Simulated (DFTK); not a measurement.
The system is Li.

```xyz
1
Lattice="0.0000 2.2020 2.2020 2.2020 0.0000 2.2020 2.2020 2.2020 0.0000" Properties=species:S:1:pos:R:3 pbc="T T T"
Li    0.0000    0.0000    0.0000
```

This isn't the form of Li at room conditions, which is bcc.

| Quantity | Value |
| --- | --- |
| Program | DFTK 0.8.2 |
| Task | single point |
| Functional | PBE |
| Potentials or basis | dojo.nc.sr.pbe.v0_4_1.standard.upf (PBE) |
| Cutoff | 1007 eV |
| k mesh | 10 × 10 × 10 |
| Occupations | fermi-dirac, width 0.05 eV |
| Spin | no spin polarisation |

On this cell: pressure -0.7 GPa; band gap on the k mesh none (metal or under the smearing width).

The same run follows on a disturbed copy (cell strained at random at fixed volume):

```
Li
1.0
    -0.02939    2.18954    2.16794
     2.24417   -0.07957    2.21812
     2.15233    2.14788    0.01227
Li
1
Direct
  0.99760 0.00530 0.00297
```

Question: What changes?

Answer: The energy (extrapolated to zero smearing) moves by +2.7 meV/atom; pressure -0.7 GPa; band gap on the k mesh none (metal or under the smearing width).

Stress tensor (GPa, compression positive):
```
-0.67  0.56 -0.28
 0.56 -0.68  0.23
-0.28  0.23 -0.72
```

Of two timed runs behind this (PBE single point), the shorter took 36 s of wall time and the longer 7.2 min, on one thread of Intel Xeon Platinum 8488C (Sapphire Rapids). Launch command: `julia --threads=1 run.jl`. The hosts were shared, so the times are rough.
